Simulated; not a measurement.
A crystal relaxed with r2SCAN has space group Pnma (No. 62) and a = 5.577 Å, b = 3.349 Å, c = 6.497 Å.

```json
{"atom": "Xx", "site": "4c", "x": "0.7522", "y": "0.2500", "z": "0.1086"}
{"atom": "O", "site": "4c", "x": "0.9766", "y": "0.7500", "z": "0.3399"}
{"atom": "O", "site": "4c", "x": "0.8606", "y": "0.7500", "z": "0.9243"}
```

r2SCAN gives a direct gap of 3.45 eV at Γ. PBE gives a direct gap of 2.96 eV at Γ. Meshes: r2SCAN 6×8×4, PBE 6×8×4. r2SCAN's ε∞ is 5.8, 5.7 and 5.8 along x, y and z.

Question: Which element is Xx?
A. Hf
B. Sn
C. Ti
D. Zr

Answer: D. Xx is Zr: ZrO₂ (Pnma) from a database structure. Zr has 9 O at 2.15–2.57 Å; O has 5 Zr at 2.16–2.57 Å; O has 4 Zr at 2.15–2.17 Å.

The values are computed, spin-unpolarised, and not measurements.

Spin-orbit coupling is left out.

For a response run the program warns that the ground state's bands aren't all converged, so ε∞ carries an extra error.

Run times: 5 timed runs behind this (inputs of 12 atoms) took 3.5 to 43 s of wall time each (median 12 s), on one NVIDIA H100 GPU, with 2 threads of AMD EPYC 7R13 (Zen 3). The hosts were shared with other jobs. The program was a development build.
